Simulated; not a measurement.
# ZnNi: strain energy, fitted

ZnNi, Pm-3m, a = 2.850 Å. The structure is a COD entry; whether it is the stable form wasn't checked. The program: r2SCAN, PAW, 500 eV, Γ-centred 18×18×18 mesh on 2 atoms, Gaussian smearing 0.10 eV; collinear spin, largest moment 0.2 μB. Series: strain along c alone, the other axes held, atoms fixed by symmetry; x is the strain in per cent. y is the free energy over the unstrained cell, V0 = 11.572 Å³/atom.

| x (%) | y (meV/atom) |
| --- | --- |
| -6.0 | 24.22 |
| -4.0 | 10.11 |
| -2.0 | 2.82 |
| 0.0 | 0.00 |
| 2.0 | 2.49 |
| 4.0 | ? |

Task: Fit y = c2 x² + c3 x³ to the other rows, turn c2 into a modulus, and predict the missing energy.

Result: Least squares on the rows shown. y = 0.60869 x² − 0.010313 x³. In eV per unit strain² c2 is 6.087; this is C33 with relaxed ions (E = ½ C33 V0 ε²): 2 × 6.087 × 160.2 / (11.572) = 169 GPa. At x = 4.0 the fit asked for gives 9.08 meV/atom. The run gave 9.09 meV/atom, so the fit is 0.01 meV/atom too low, within the rms miss on the fitted rows (0.22 meV/atom). The form still works here, 25 % of the fitted range beyond its end. Note that the largest moment runs from 0.00 to 0.19 μB along the series.

The state reached may not be the lowest one.

1 further run of this set didn't finish or converge.

Cost: 6 runs of about 14 core-minutes in all, on Arm Neoverse V2 (shared hosts).